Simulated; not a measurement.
All cells below were computed with PBE (plane-wave PAW, no spin polarisation, atoms fixed as given).

**Question.** Rank them by the largest positive Bader charge, smallest first.
A.
AgBiO3 (420 eV, 6×6×6 mesh on the cell that ran, as a rule the primitive one, cold 0.0416 eV)
Space group R-3:H (No. 148). a = 5.658 Å, b = 5.658 Å, c = 16.167 Å, α = 90.00°, β = 90.00°, γ = 120.00°
```
atom  site  symmetry       x       y       z
   O   18f         1  0.2770  0.9580  0.2605
  Bi    6c        3.  0.3333  0.6667  0.0071
  Ag    6c        3.  0.0000  0.0000  0.1312
```
B.
LaSb (420 eV, 9×9×9 mesh on the cell that ran, as a rule the primitive one, fermi-dirac 0.1 eV)
```
La Sb
1.0
     0.00000    3.24583    3.24583
     3.24583    0.00000    3.24583
     3.24583    3.24583    0.00000
La Sb
1 1
Direct
  0.00000 0.00000 0.00000
  0.50000 0.50000 0.50000
```
C.
Li2Se (420 eV, 7×7×7 mesh on the cell that ran, as a rule the primitive one, fermi-dirac 0.1 eV)
Space group Fm-3m (No. 225). a = 5.943 Å, b = 5.943 Å, c = 5.943 Å, α = 90.00°, β = 90.00°, γ = 90.00°
| atom | site | symmetry | x | y | z |
| --- | --- | --- | --- | --- | --- |
| Li | 8c | -43m | 0.2500 | 0.7500 | 0.7500 |
| Se | 4a | m-3m | 0.0000 | 0.0000 | 0.0000 |

**Answer.** C (+0.86 e), B (+1.47 e), A (+2.40 e).

Origins: Li2Se, a known structure type with other elements, at an estimated volume; LaSb, a database entry at a rescaled volume; AgBiO3, a database entry at a rescaled volume. Caveats for one or more cells: many states at the Fermi level without spin polarisation, so a magnetic state may lie lower.

Timing: 3 timed runs behind this (inputs of 2 to 10 atoms) needed 15 to 88 s of wall time each, on one thread (processor not recorded). The program was a development build.
